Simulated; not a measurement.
## Where the states of HgPt lie

```cif
data_structure
_symmetry_space_group_name_H-M 'P4/mmm'
_symmetry_Int_Tables_number 123
_cell_length_a 2.9710
_cell_length_b 2.9710
_cell_length_c 3.8250
_cell_angle_alpha 90.000
_cell_angle_beta 90.000
_cell_angle_gamma 90.000
_cell_volume 33.76
loop_
_atom_site_label
_atom_site_type_symbol
_atom_site_symmetry_multiplicity
_atom_site_Wyckoff_symbol
_atom_site_fract_x
_atom_site_fract_y
_atom_site_fract_z
_atom_site_occupancy
Hg1 Hg 1 a 0.00000 0.00000 0.00000 1
Pt1 Pt 1 d 0.50000 0.50000 0.50000 1
```

The runs use the primitive cell with vectors (2.971, 0.000, 0.000), (0.000, 2.971, 0.000), (0.000, 0.000, 3.825) Å, to which the k mesh refers.

It takes space group P4/mmm (No. 123, tetragonal). The conventional cell has a = 2.971 Å, b = 2.971 Å, c = 3.825 Å, α = 90.00°, β = 90.00°, γ = 90.00°. Around Hg (site symmetry 4/mmm) lie 8 Pt at 2.84 Å and 4 Hg at 2.97 Å. Pt (site symmetry 4/mmm) has 8 Hg at 2.84 Å and 4 Pt at 2.97 Å as nearest neighbours.

The cell comes from COD entry 1523215, which wasn't checked; take it as a given geometry.

No spin–orbit coupling, which matters for the heavy atoms here.

These are results of an electronic-structure code, DFT, PBE, all-electron LAPW, scalar-relativistic, not measurements.

Numerical set-up: a Γ-centred 12×12×10 k mesh, Fermi–Dirac smearing of 0.03 eV, basis error target 0.5 meV/atom, no spin polarisation.

Question: Which of the resolved shells contributes most within 0.3 eV of the Fermi level?

Answer: Pt 5d, with 45 % of all states there; Hg 6s follows with 15 %.

Question: Where is the centre of the filled Hg 5d states between -14 eV and the top of the filled states?

Answer: -7.18 eV from the Fermi level.

Question: Tabulate the density of states.

Answer: States per eV and cell, averaged over 0.4 eV, from -10.6 to 6.8 eV, with energies (bin centres) from the Fermi level; empty bins are left out. The partial columns, the largest 4 alone, are projections on Löwdin-orthogonalised atomic shells (those that the program's projection atoms carry: the occupied ones and, for some elements, an empty d or f shell; other empty shells have no column), summed over atoms of an element. Weights on diffuse s and p shells depend on that basis and aren't pure angular character.
| E (eV) | total | Hg 5d | Pt 5d | Hg 6s | Pt 6s |
| --- | --- | --- | --- | --- | --- |
| -10.5 | 0.04 | 0.00 | 0.00 | 0.02 | 0.02 |
| -10.1 | 0.12 | 0.00 | 0.00 | 0.06 | 0.05 |
| -9.7 | 0.19 | 0.01 | 0.00 | 0.10 | 0.07 |
| -9.3 | 0.30 | 0.04 | 0.01 | 0.14 | 0.10 |
| -8.9 | 1.17 | 0.65 | 0.07 | 0.28 | 0.17 |
| -8.5 | 4.02 | 3.08 | 0.27 | 0.33 | 0.33 |
| -8.1 | 4.90 | 4.17 | 0.38 | 0.13 | 0.19 |
| -7.7 | 4.47 | 3.86 | 0.37 | 0.12 | 0.09 |
| -7.3 | 5.13 | 4.60 | 0.33 | 0.14 | 0.04 |
| -6.9 | 4.72 | 4.23 | 0.24 | 0.18 | 0.04 |
| -6.5 | 1.72 | 1.28 | 0.13 | 0.22 | 0.07 |
| -6.1 | 0.78 | 0.41 | 0.12 | 0.16 | 0.08 |
| -5.7 | 0.61 | 0.24 | 0.13 | 0.13 | 0.09 |
| -5.3 | 0.57 | 0.15 | 0.17 | 0.12 | 0.10 |
| -4.9 | 0.81 | 0.21 | 0.33 | 0.14 | 0.11 |
| -4.5 | 0.90 | 0.19 | 0.48 | 0.10 | 0.10 |
| -4.1 | 1.96 | 0.23 | 1.40 | 0.09 | 0.18 |
| -3.7 | 2.78 | 0.21 | 2.28 | 0.05 | 0.16 |
| -3.3 | 2.68 | 0.19 | 2.24 | 0.06 | 0.10 |
| -2.9 | 2.45 | 0.19 | 2.00 | 0.07 | 0.07 |
| -2.5 | 3.05 | 0.21 | 2.59 | 0.06 | 0.05 |
| -2.1 | 2.42 | 0.10 | 2.14 | 0.05 | 0.05 |
| -1.7 | 3.60 | 0.20 | 3.23 | 0.06 | 0.06 |
| -1.3 | 3.28 | 0.22 | 2.82 | 0.08 | 0.09 |
| -0.9 | 1.11 | 0.06 | 0.82 | 0.07 | 0.09 |
| -0.5 | 0.72 | 0.04 | 0.44 | 0.07 | 0.08 |
| -0.1 | 0.54 | 0.03 | 0.25 | 0.07 | 0.07 |
| 0.3 | 0.46 | 0.02 | 0.17 | 0.08 | 0.07 |
| 0.7 | 0.63 | 0.02 | 0.24 | 0.09 | 0.12 |
| 1.1 | 0.84 | 0.02 | 0.30 | 0.12 | 0.19 |
| 1.5 | 0.74 | 0.02 | 0.19 | 0.16 | 0.16 |
| 1.9 | 0.70 | 0.01 | 0.14 | 0.20 | 0.15 |
| 2.3 | 0.55 | 0.01 | 0.09 | 0.13 | 0.16 |
| 2.7 | 0.53 | 0.01 | 0.07 | 0.14 | 0.16 |
| 3.1 | 0.66 | 0.01 | 0.09 | 0.19 | 0.16 |
| 3.5 | 0.55 | 0.01 | 0.06 | 0.11 | 0.13 |
| 3.9 | 0.63 | 0.01 | 0.05 | 0.10 | 0.11 |
| 4.3 | 0.74 | 0.01 | 0.05 | 0.10 | 0.10 |
| 4.7 | 0.74 | 0.01 | 0.04 | 0.09 | 0.09 |
| 5.1 | 0.75 | 0.01 | 0.03 | 0.07 | 0.09 |
| 5.5 | 0.68 | 0.00 | 0.03 | 0.05 | 0.11 |
| 5.9 | 0.61 | 0.00 | 0.02 | 0.04 | 0.09 |
| 6.3 | 0.56 | 0.00 | 0.02 | 0.03 | 0.06 |
| 6.7 | 0.58 | 0.00 | 0.01 | 0.02 | 0.05 |

Timing: the run behind this (2 atoms in its input) needed 2 min on one thread (processor not recorded). The command was `dft run input.yaml --threads 1 --pin off --max-ram 2048MiB --backend cpu --events-out ev --progress --plain --runs-dir out`. The program was a development build.
